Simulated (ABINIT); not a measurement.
Set up this calculation in ABINIT 10.8.3 (patched build), as the native input.

```yaml
Task: band structure
Functional: PBEsol
Potentials_or_basis: JTH PAW PBE v2.0
Cutoff: 626 eV
k_mesh: 8 × 8 × 8
Occupations: fermi-dirac, width 0.05 eV
Spin: spin-orbit coupling, no magnetisation
Fine-grid_cutoff: 1224.51 eV
```

The system is BiO.

```
CELL_PARAMETERS angstrom
1.99990 1.15464 3.12233
-1.99990 1.15464 3.12233
0.00000 -2.30928 3.12233
ATOMIC_POSITIONS crystal
Bi 0.00727 0.00727 0.00727
O 0.26773 0.26773 0.26773
```

The cell comes from a database or a generator and needn't be the stable form of this composition.

These files were run (other wordings do the same):

run.abi

```
# Datasets: ground state, then fixed potential
ndtset 2

# Pseudopotentials
pp_dirpath "./"
pseudos "Bi.GGA_PBE-JTH.xml, O.GGA_PBE-JTH.xml"

# Structure
acell 3*1.0
rprim
     3.7792605227     2.1819570802     5.9003460906
    -3.7792605227     2.1819570802     5.9003460906
     0.0000000000    -4.3639141604     5.9003460906
ntypat 2
znucl 83 8
natom 2
typat 1 2
xred
     0.0072720000     0.0072720000     0.0072720000
     0.2677280000     0.2677280000     0.2677280000

# Plane-wave basis
ecut 23.0
pawecutdg 45.0
pawxcdev 0

# Exchange and correlation
ixc -116133

# Bands and occupations
occopt 3
tsmear 0.00183747

# Spin
nspinor 2
nspden 1
pawspnorb 1

# SCF cycle
nstep 100

# Output
iomode 3
prtwf 0
prteig 0
prtebands 0
enunit 1
prtden1 1

# Dataset 1
kptopt1 4
ngkpt1 8 8 8
nshiftk1 1
shiftk1 0.0 0.0 0.0
nband1 30
tolvrs1 1.0e-9

# Dataset 2: bands along G-L-B1
iscf2 -2
getden2 1
nband2 42
nbdbuf2 8
tolwfr2 1.0e-11
kptopt2 -2
ndivsm2 8
prteig2 1
kptbounds2
     0.0000000000     0.0000000000     0.0000000000
     0.5000000000     0.0000000000     0.0000000000
     0.5000000000     0.2578354534    -0.2578354534
```

Potentials or basis: JTH PAW PBE v2.0.

Launch:

```console
$ abinit run.abi > log 2>&1
```

It gave:

| Quantity | Value |
| --- | --- |
| Pressure | -1.3 GPa |
| Largest force | 0.013 eV/Å |
| Band gap on the k mesh | none (metal or under the smearing width) |
| Valence electrons inside the program's atomic spheres | Bi 12.09; O 4.42 |

Caveat: the PAW data sets were made with another functional, which shifts forces and pressure a little.

Wall time 12 min on 1 thread of Intel(R) Xeon(R) 6975P-C (Granite Rapids) (shared host), peak memory 0.43 GiB.
